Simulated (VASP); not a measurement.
The system is SrSi3Au.

```
CELL_PARAMETERS angstrom
-2.21381 2.21381 4.95485
2.21381 -2.21381 4.95485
2.21381 2.21381 -4.95485
ATOMIC_POSITIONS crystal
Au 0.63324 0.63324 0.00000
Sr 0.99907 0.99907 0.00000
Si 0.75583 0.25583 0.50000
Si 0.25583 0.75583 0.50000
Si 0.37854 0.37854 0.00000
```

The cell is a database's computed one.

```yaml
Program: VASP 6.6.1
Task: relaxation of cell and atoms
Functional: RPBE
Dispersion: D4
Potentials_or_basis: VASP PAW PBE potentials, release 64 (Au, Sr_sv, Si)
Cutoff: 600 eV
k_mesh: 9 × 9 × 9
Occupations: fermi-dirac, width 0.05 eV
Spin: no spin polarisation
```

At the start: pressure -2.2 GPa; volume 19.43 Å³/atom.

Q: Where does the relaxation end?

A: Over 8 steps the energy falls by 5.2 meV/atom and the volume is 18.91 Å³/atom (-2.7 %); space group I4mm (No. 107, to 0.05 Å).

Step by step:
```tsv
step	energy change (eV)	largest force (eV/Å)	pressure (GPa)	volume (Å³)
1	0.0000	0.1177	-2.22	97.13
2	-0.0164	0.2450	1.28	93.41
3	-0.0202	0.2042	0.15	94.50
4	-0.0232	0.1251	0.12	94.47
5	-0.0253	0.0334	0.07	94.43
6	-0.0255	0.0414	0.06	94.41
7	-0.0260	0.0116	-0.05	94.53
8	-0.0260	0.0076	-0.07	94.55
```

Final structure:
```
Au Sr Si
1.0
    -2.18005    2.18005    4.97356
     2.18005   -2.18005    4.97356
     2.18005    2.18005   -4.97356
Au Sr Si
1 1 3
Direct
  0.62996 0.62996 0.00000
  0.99933 0.99933 0.00000
  0.75696 0.25696 0.50000
  0.25696 0.75696 0.50000
  0.37930 0.37930 0.00000
```

Caveat: the PAW data sets were made with another functional, which shifts forces and pressure a little; pairwise dispersion overbinds metals, which lowers pressure and volume.

Timing: the RPBE+D4 cell relaxation behind this (5 atoms in its input) took 21 min of wall time on one MPI rank of Intel Xeon Platinum 8259CL (Skylake/Cascade Lake). Command: `mpirun -np 1 vasp_std > vasp.out`. The host was shared, so the time is rough.
